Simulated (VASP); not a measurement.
# Equation of state: plain input against converged settings

Plain means here: the program's defaults. The error is the difference from a run with the tightest settings of the same material.

| Material | Functional | Tolerance | Equilibrium volume: error | Bulk modulus: error | Worst error over its tolerance |
|---|---|---|---|---|---|
| BAs (F-43m) | PBEsol | equilibrium volume within 0.2 %; bulk modulus within 1 % | 0.16 % | 0.61 % | 0.8 |
| SiO₂ (P3_221) | AM05 | equilibrium volume within 1 %; bulk modulus within 5 % | 0.062 % | 3.2 % | 0.64 |
| GaN (F-43m) | AM05 | equilibrium volume within 0.2 %; bulk modulus within 1 % | 0.16 % | 3.5 % | 3.5 |
| PbO (P4/nmm) | PBEsol | equilibrium volume within 0.05 %; bulk modulus within 0.4 % | 0.2 % | 3.1 % | 7.7 |
| Al₂O₃ (R-3c) | PBEsol | equilibrium volume within 1 %; bulk modulus within 5 % | 0.17 % | 0.62 % | 0.17 |
| PbSe (Fmm2) | PBEsol | equilibrium volume within 0.2 %; bulk modulus within 1 % | 0.4 % | 11 % | 11 |
| GaAs (F-43m) | r2SCAN | equilibrium volume within 0.2 %; bulk modulus within 1 % | 0.16 % | 0.19 % | 0.8 |
| CuI (F-43m) | PBE | equilibrium volume within 0.05 %; bulk modulus within 0.4 % | 0.77 % | 5.7 % | 15 |
| TlBr (Pm-3m) | PBE | equilibrium volume within 0.2 %; bulk modulus within 1 % | 0.7 % | 25 % | 25 |
| TiAl (P4/mmm) | LDA | equilibrium volume within 0.2 %; bulk modulus within 1 % | 0.41 % | 0.65 % | 2.1 |

6 of the 10 plain inputs miss the tolerance; the largest miss is TlBr (Pm-3m), at 25 times it.

## A tuned input: TlBr (Pm-3m), equation of state

PBE; PAW potentials Tl_d, Br (PBE set).

INCAR:
```
SYSTEM = TlBr
GGA = PE
ISMEAR = 0
SIGMA = 0.03
LWAVE = .False.
LCHARG = .False.
ISIF = 2
NSW = 0
PREC = Normal
LASPH = .True.
LREAL = .False.
ALGO = Normal
EDIFF = 0.001
NELM = 120
GGA_COMPAT = .False.
ENCUT = 490
EFERMI = MIDGAP
```

KPOINTS:
```
Automatic mesh
0
Gamma
  5 5 5
  0 0 0
```

POSCAR.step1:
```
TlBr
1.0
    3.8139702062      0.0000000000      0.0000000000
    0.0000000000      3.8139702062      0.0000000000
    0.0000000000      0.0000000000      3.8139702062
Tl Br
1 1
Direct
    0.0000000000      0.0000000000      0.0000000000
    0.5000000000      0.5000000000      0.5000000000
```

POSCAR.step2:
```
TlBr
1.0
    3.8987527127      0.0000000000      0.0000000000
    0.0000000000      3.8987527127      0.0000000000
    0.0000000000      0.0000000000      3.8987527127
Tl Br
1 1
Direct
    0.0000000000      0.0000000000      0.0000000000
    0.5000000000      0.5000000000      0.5000000000
```

POSCAR.step3:
```
TlBr
1.0
    3.9800000000      0.0000000000      0.0000000000
    0.0000000000      3.9800000000      0.0000000000
    0.0000000000      0.0000000000      3.9800000000
Tl Br
1 1
Direct
    0.0000000000      0.0000000000      0.0000000000
    0.5000000000      0.5000000000      0.5000000000
```

POSCAR.step4:
```
TlBr
1.0
    4.0580590332      0.0000000000      0.0000000000
    0.0000000000      4.0580590332      0.0000000000
    0.0000000000      0.0000000000      4.0580590332
Tl Br
1 1
Direct
    0.0000000000      0.0000000000      0.0000000000
    0.5000000000      0.5000000000      0.5000000000
```

POSCAR.step5:
```
TlBr
1.0
    4.1332253051      0.0000000000      0.0000000000
    0.0000000000      4.1332253051      0.0000000000
    0.0000000000      0.0000000000      4.1332253051
Tl Br
1 1
Direct
    0.0000000000      0.0000000000      0.0000000000
    0.5000000000      0.5000000000      0.5000000000
```

Commands (each step's output is kept before the next begins):
```
cat potpaw_PBE.64/Tl_d/POTCAR potpaw_PBE.64/Br/POTCAR > POTCAR
cp POSCAR.step1 POSCAR
mpirun -np 1 vasp_std > vasp.out
cp POSCAR.step2 POSCAR
mpirun -np 1 vasp_std > vasp.out
cp POSCAR.step3 POSCAR
mpirun -np 1 vasp_std > vasp.out
cp POSCAR.step4 POSCAR
mpirun -np 1 vasp_std > vasp.out
cp POSCAR.step5 POSCAR
mpirun -np 1 vasp_std > vasp.out
```

Wall time of the runs: LDA relaxation (2 atoms), 12 min on 4 MPI ranks; PBE relaxation (2 runs, 2 atoms), 11 to 16 min each on one MPI rank; AM05 relaxation (2 runs, 2 to 9 atoms), 20 to 23 min each on 1 to 8 MPI ranks; PBEsol relaxation (4 runs, 2 to 10 atoms), 6.7 min to 1.9 h each on 1 to 8 MPI ranks; r2SCAN relaxation (2 atoms), 1.7 h on 2 MPI ranks. They ran on various AMD EPYC and Intel Xeon processors. Each time covers all that its run computed. The hosts were shared with other jobs.
